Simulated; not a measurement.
# In₂Ni₃S₂: experiment and calculation

**Experimental background.**

“Quantum Linear Magnetoresistance and Fermi Liquid Behavior in Kagome Metal Ni3In2S2”, 2024, arxiv:2402.10096 reports, for a bulk crystal of In2Ni3S2 at 300 K: lattice constant a 5.37 Å; lattice constant c 13.53 Å.

How close the calculation comes is told below.

All numbers below come from DFT PBE, scalar-relativistic, plane waves, PAW.

Cutoff 420 eV; k points 12×12×12 on the computed 7-atom cell (Γ-centred); Gaussian smearing, width 0.10 eV; no spin polarisation.

Relaxed structure, symmetry kept:

```xyz
7
Lattice="2.7184 1.5695 4.5484 -2.7184 1.5695 4.5484 0.0000 -3.1390 4.5484" Properties=species:S:1:pos:R:3 pbc="T T T"
In    0.0000    0.0000    6.8226
In    0.0000    0.0000    0.0000
Ni    1.3592    0.7847    2.2742
Ni   -1.3592    0.7847    2.2742
Ni    0.0000   -1.5695    2.2742
S     0.0000    0.0000    9.8748
S     0.0000    0.0000    3.7703
```

```
Space group                                                       : R-3m (No. 166)
Volume per atom                                                   : 112.2 bohr³
Formation energy from the elements' standard states (uncorrected) : -0.414 eV/atom
Kohn–Sham band gap                                                : none (metal)
Density of states at the Fermi level                              : 3.57 states/eV per cell
Löwdin character within 0.5 eV of the Fermi level                 : Ni 3d 56 %, S 3p 18 %, In 5s 12 %, In 5p 10 %
Bader charges (e)                                                 : In (1 in the cell) 0.62, In (1 in the cell) 0.66, Ni (3 in the cell) 0.04, S (2 in the cell) -0.70
```

A ferromagnetic start lost its moments in a first run, so spin was left out; other magnetic orders weren't tried.

Measured lattice constant a of In2Ni3S2: 5.37 Å (300 K; the paper above). This calculation gives 5.437 Å (+1.2 %). The measured value has few digits, which limits the comparison. Measured lattice constant c of In2Ni3S2: 13.53 Å (300 K; the paper above). This calculation gives 13.645 Å (+0.9 %). 2 values of this kind are on record (13.53 to 13.56 Å); this one was drawn at random. The calculation is for 0 K without zero-point motion.

Cost: 1 run of about 7 core-minutes, on Arm Neoverse V1 (shared hosts).